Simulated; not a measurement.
AlGaP2, 4 atoms in the cell. Symmetry: P-4m2, No. 115, tetragonal system. The conventional cell has a = 3.865 Å, b = 3.865 Å, c = 5.456 Å, α = 90.00°, β = 90.00°, γ = 90.00°. Ga (site symmetry -4m2) is surrounded by 4 P at 2.37 Å. P (site symmetry 2mm) has 2 Al at 2.36 Å and 2 Ga at 2.37 Å as nearest neighbours. Around Al (site symmetry -4m2) lie 4 P at 2.36 Å. The cell comes from a database or a generator and needn't be the stable form of this composition.

| Property | Result |
| --- | --- |
| Program | unnamed code |
| Task | band structure |
| Functional | r2SCAN |
| Potentials or basis | all-electron LAPW, scalar-relativistic |
| Cutoff | 252 eV (chosen from the basis error) |
| Basis error allowed | 0.002 eV/atom |
| k mesh | 7 × 7 × 5 |
| Occupations | fermi-dirac, width 0.05 eV |
| Spin | no spin polarisation |

Potentials or basis: all-electron LAPW, scalar-relativistic.

Command:

```sh
$ dft run input.yaml --threads 2 --pin off --max-ram 6144MiB --backend cpu --events-out ev --progress --plain --runs-dir out
```

Hardware: 2 threads of Arm Neoverse V2, on a shared host.

Question: How long does it take, and how much memory?

Answer: Wall time 24 s on 2 threads of Arm Neoverse V2, on a shared host, peak memory 0.43 GiB. Counts: scf iterations 9, plane waves 699, k points 30, bands 35.
